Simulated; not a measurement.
# MoPt (P-6m2): further runs

One crystal, MoPt, is run at these levels: PBE, RPBE; tasks: single point, relaxation of cell and atoms.

Program: an electronic-structure code. These are calculated values, not measurements. Logs are shortened: lines on timing, memory, paths and dates and some standing lists are left out, and cuts for length are marked.

## (1) Starting point

It takes space group P-6m2 (No. 187, hexagonal). The conventional cell has a = 2.821 Å, b = 2.821 Å, c = 4.527 Å, α = 90.00°, β = 90.00°, γ = 120.00°. Pt (site symmetry -6m2) has 6 Mo at 2.79 Å and 6 Pt at 2.82 Å as nearest neighbours. Around Mo (site symmetry -6m2) lie 6 Pt at 2.79 Å and 6 Mo at 2.82 Å.

The cell comes from a database or a generator and needn't be the stable form of this composition.

## (2) Single point, PBE

input.yaml

```yaml
crystal:
  lattice:
    - [2.8214747274, 0.0, 0.0]
    - [-1.4107373637, 2.44346879, 0.0]
    - [0.0, 0.0, 4.527088]
  atoms:
    - { symbol: Pt, position: [0.3333333333, 0.6666666667, 0.5] }
    - { symbol: Mo, position: [0.6666666667, 0.3333333333, 0.0] }
hamiltonian:
  xc: pbe
  pseudopotentials: { kind: paw }
kpoints:
  mp_grid: { grid: [11, 11, 6] }
scf:
  occupations: { method: gaussian, width: 0.024 }
output:
  forces: true
  stress: true
  eigenvalues: true
```

Potentials or basis: built-in PAW.

On the command line:

```sh
$ dft run input.yaml --threads 2 --pin off --max-ram 5632MiB --backend cpu --events-out ev --progress --plain --runs-dir out
```

The log of the run:

```text
Warning: RAYON_NUM_THREADS=2 ignored (pool sized by the plan → 2); use --threads N
Engine: dft, x86_64-unknown-linux-gnu
Pseudopotentials: kind: paw
Pseudopotential: Pt, paw, valence charge 18, recommended cutoff 420 eV (normal), Pt.paw
Pseudopotential: Mo, paw, valence charge 14, recommended cutoff 420 eV (normal), Mo.paw
Functional definition: PBE
  parameter kappa = 0.804
  parameter beta = 0.06672455060314922
  exchange = pbe_x(kappa = kappa, mu = beta*pi^2/3)
  correlation = pbe_c(beta = beta)
Crystal: 2 atoms, lattice volume = 31.211 Å³
Basis set: ecut = 420 eV, 615 PW (Γ), exchange–correlation on 40×40×64 points (8 copies of the dense FFT grid, shifted against one another)
Bands: 20, of which v1, the nominal top of the filled ones, is band 16 counted from 1 (15 counted from 0)
Symmetry: 12 space group operations
Space group: P-6m2 (ITA 187), of the structure as read, at distance tolerance 3.1e-5 Å
k-points: 64 of 726 (time reversal used)
Non-local potential: Pt, projectors of the file, l = 0: 3, l = 1: 2, l = 2: 2, l = 3: 1
Non-local potential: Mo, projectors of the file, l = 0: 3, l = 1: 2, l = 2: 2, l = 3: 1
PAW form: soft (Blöchl's): semilocal exchange-correlation on the pseudo side does not see the compensation charge
PAW one-centre angular grid: Pt, 590 points (default); XC on 64 Gauss nodes
PAW one-centre angular grid: Mo, 590 points (default); XC on 64 Gauss nodes
Initial density: superposition of atomic densities (neutral atoms: chi_scale 0, normalization atom), corrected by the library's trained network
Initial wavefunctions: pseudopotential atomic-orbital guess
Functional: x = pbe(κ = 0.804, μ = 0.2195149727645171), c = pbe(β = 0.06672455060314922)
SCF iter   1: F=—  HF=-17479.368226 eV  |F-HF|=—  |Δ(HF+E_count)|=         —  Δρ=9.68e-3  dr2=2.07e-2  ethr=1.77e-3  ⟨swp⟩=5.4  Hψ=5275  notcnv=0
preconditioner: auto → none  [insulator: Δε(μ)=0.089 eV  Ē_g=6.153 eV  σ=0.024 eV  W_gap=0.58  n_scr=8 (ndim 8)  ℏωp=26.6 eV  f_vac=0.000  D(μ)=2.61/eV (n_scr^D=34)  ε∞_Penn≈19.7]
SCF iter   2: F=—  HF=-17479.368987 eV  |F-HF|=—  |Δ(HF+E_count)|=   7.60e-4  Δρ=4.40e-3  dr2=2.90e-3  ethr=6.46e-5  ⟨swp⟩=2.2  Hψ=2206  notcnv=0  defer=12
SCF iter   3: F=—  HF=-17479.369538 eV  |F-HF|=—  |Δ(HF+E_count)|=   5.51e-4  Δρ=8.84e-4  dr2=1.29e-4  ethr=9.06e-6  ⟨swp⟩=1.0  Hψ=1274  notcnv=0  defer=12
SCF iter   4: F=—  HF=-17479.369562 eV  |F-HF|=—  |Δ(HF+E_count)|=   2.38e-5  Δρ=1.19e-4  dr2=4.23e-6  ethr=4.04e-7  ⟨swp⟩=2.4  Hψ=1842  notcnv=0  defer=12
SCF iter   5: F=—  HF=-17479.369557 eV  |F-HF|=—  |Δ(HF+E_count)|=   4.22e-6  Δρ=2.48e-5  dr2=1.01e-7  ethr=1.32e-8  ⟨swp⟩=2.0  Hψ=1675  notcnv=0  defer=12
SCF iter   6: F=-17479.369557 eV  HF=-17479.369557 eV  |F-HF|=7.20e-9  |Δ(HF+E_count)|=   1.06e-8  Δρ=5.69e-6  dr2=9.66e-9  ethr=3.13e-10  ⟨swp⟩=4.6  Hψ=4246  notcnv=0
SCF 1 converged in 6 iterations: F = -17479.369557 eV  dr2 = 9.66e-9
SCF converged after 6 iterations
Free energy (F): -17479.369557 eV
Harris-Foulkes:  -17479.369557 eV  (|F-HF|=7.20e-9)
Internal energy: -17479.369026 eV  (E = F + TS)
E sigma→0 (E₀):  -17479.369292 eV
Entropy (-TS):   -0.000532 eV (-0.266 meV/atom)
Fermi energy:    21.997818 eV
--- Per-component energies (eV) ---
  E_band       = -204.029130
  E_kinetic    = 1077.656782
  E_local      = -2364.054792  (includes V_loc(G=0)·N_el)
  E_nonlocal   = 341.072020
  E_hartree    = 852.719271
  E_xc         = -445.538871
  E_vxc        = -532.222180  (∫ρ·V_xc dr)
  E_paw        = -12654.732211  (= ΣΔE_a)
  E_vpaw       = -431.914694  (= ΣTr[D̂ρ^β])
  E_aug_tail   = 0.000243  (compensation charges beyond the density's cutoff)
  E_ewald      = -4286.491468
  E_smearing   = -0.000532  (= −TS)
  E_closure    = 0.000000  (closes the sum)
  Σ components = -17479.369557   (vs F -17479.369557, Δ=0.00e0)
--- Forces (eV/Å), atoms counted from 1 ---
  atom   1  Pt    -0.00000000     0.00000000     0.00000000
  atom   2  Mo     0.00000000    -0.00000000     0.00000000
  max |Σ_I F_I| component: 1.85e-17 eV/Å
--- Stress (GPa, compression-positive) ---
       -2.343666       0.000000       0.000000
       -0.000000      -2.343666       0.000000
        0.000000       0.000000      -1.022972
  P = ⅓ Tr σ = -1.9034 GPa (-19.034 kbar)
--- Band table (eV; the first three rows and the last of 64) ---
  k-point 0: bands = ["-76.9806", "-39.1994", "-31.3310", "-30.9766", "-30.9766", "-13.3687", "-12.6598", "-12.6598", "12.7569", "15.6437", "18.2352", "18.2352", "19.5158", "19.6129", "19.6129", "21.2697", "21.2697", "22.2675", "24.0533", "24.0533"]
  k-point 1: bands = ["-76.9806", "-39.2001", "-31.3289", "-30.9765", "-30.9765", "-13.3767", "-12.6600", "-12.6600", "12.9995", "15.7515", "18.1917", "18.1917", "19.2931", "19.5486", "19.5486", "21.4343", "21.4343", "21.4628", "24.0642", "24.0642"]
  k-point 2: bands = ["-76.9806", "-39.2014", "-31.3248", "-30.9765", "-30.9765", "-13.3927", "-12.6603", "-12.6603", "13.5744", "16.0700", "18.1231", "18.1231", "18.5336", "19.4017", "19.4017", "20.2906", "21.8148", "21.8148", "24.0274", "24.0274"]
  k-point 63: bands = ["-76.9617", "-39.0295", "-31.2866", "-31.2122", "-31.1551", "-13.4553", "-13.2616", "-13.2063", "16.6303", "16.7400", "17.3228", "17.5440", "18.2188", "20.0912", "20.8710", "21.5766", "22.2382", "24.1529", "27.6467", "29.3953"]
```

Wall time 3 s (2 threads of Intel Xeon at 2.50GHz (Skylake/Cascade Lake), shared host); peak memory 0.36 GiB.

What came out:

```yaml
Free_energy: -17479.3696 eV
Pressure: -1.9 GPa
Band_gap_on_the_k_mesh: none (metal or under the smearing width)
```

Levels at points of the mesh, in eV from the Fermi level:
| k point | band 13 | band 14 | band 15 | band 16 | band 17 | band 18 | band 19 | band 20 |
| --- | --- | --- | --- | --- | --- | --- | --- | --- |
| (0.00, 0.00, 0.00) | -2.48 | -2.38 | -2.38 | -0.73 | -0.73 | 0.27 | 2.06 | 2.06 |
| (0.00, 0.00, -0.50) | -3.90 | -2.67 | -2.67 | -2.09 | 0.04 | 0.04 | 1.97 | 1.97 |

The run has no spin-orbit coupling, so splittings on Pt are missing.

## (3) Relaxation of cell and atoms, RPBE

Changes to input.yaml since step 2:

```diff
@@ -9,3 +9,3 @@
 hamiltonian:
-  xc: pbe
+  xc: rpbe
   pseudopotentials: { kind: paw }
@@ -14,3 +14,3 @@
 scf:
-  occupations: { method: gaussian, width: 0.024 }
+  occupations: { method: fermi_dirac, width: 0.05 }
 output:
@@ -19 +19,9 @@
   eigenvalues: true
+  write_density: true
+  write_potential: true
+  elf: true
+  volumetric_format: npy
+relax:
+  f_tol: 0.01
+  max_steps: 40
+  cell: { stress_tol: 0.05 }
```

Potentials or basis: built-in PAW.

On the command line:

```sh
$ dft run input.yaml --threads 2 --pin off --max-ram 5632MiB --backend cpu --events-out ev --progress --plain --runs-dir out
```

Run time: 21 s. Hardware: 2 threads of Intel Xeon at 2.50GHz (Skylake/Cascade Lake), shared host; peak memory 0.4 GiB.

It converged, with:

```
Free energy                            : -17500.1361 eV
Relaxed volume                         : 15.72 Å³/atom
Relaxed cell                           : a = 2.824 Å, b = 2.824 Å, c = 4.551 Å, α = 90.00°, β = 90.00°, γ = 120.00°
Space group after relaxing (to 0.05 Å) : P-6m2 (No. 187)
Energy gained by relaxing              : 0.8 meV/atom
Ionic steps                            : 4
Pressure after relaxing                : 0.0 GPa
Band gap on the k mesh                 : none (metal or under the smearing width)
```

Step by step:
```tsv
step	energy change (eV)	largest force (eV/Å)	volume (Å³)
1	0.0000	0.0000	31.21
2	-0.0016	0.0000	31.44
3	-0.0016	0.0000	31.44
4	-0.0017	0.0000	31.44
```

Final structure:
```
Pt Mo
1.0
     2.82420    0.00000    0.00000
    -1.41210    2.44583    0.00000
     0.00000    0.00000    4.55088
Pt Mo
1 1
Direct
  0.33333 0.66667 0.50000
  0.66667 0.33333 0.00000
```

Levels at points of the mesh, in eV from the Fermi level:
| k point | band 13 | band 14 | band 15 | band 16 | band 17 | band 18 | band 19 | band 20 |
| --- | --- | --- | --- | --- | --- | --- | --- | --- |
| (0.00, 0.00, 0.00) | -2.47 | -2.31 | -2.31 | -0.69 | -0.69 | 0.26 | 2.07 | 2.07 |
| (0.00, 0.00, -0.50) | -3.83 | -2.60 | -2.60 | -2.06 | 0.05 | 0.05 | 1.99 | 1.99 |

Caveat: the plane-wave basis is chosen anew once the cell has moved, so the energies of steps on either side of that aren't comparable; the PAW data sets come from PBE, with cores solved anew for the run's functional, which leaves a small shift of forces and pressure.
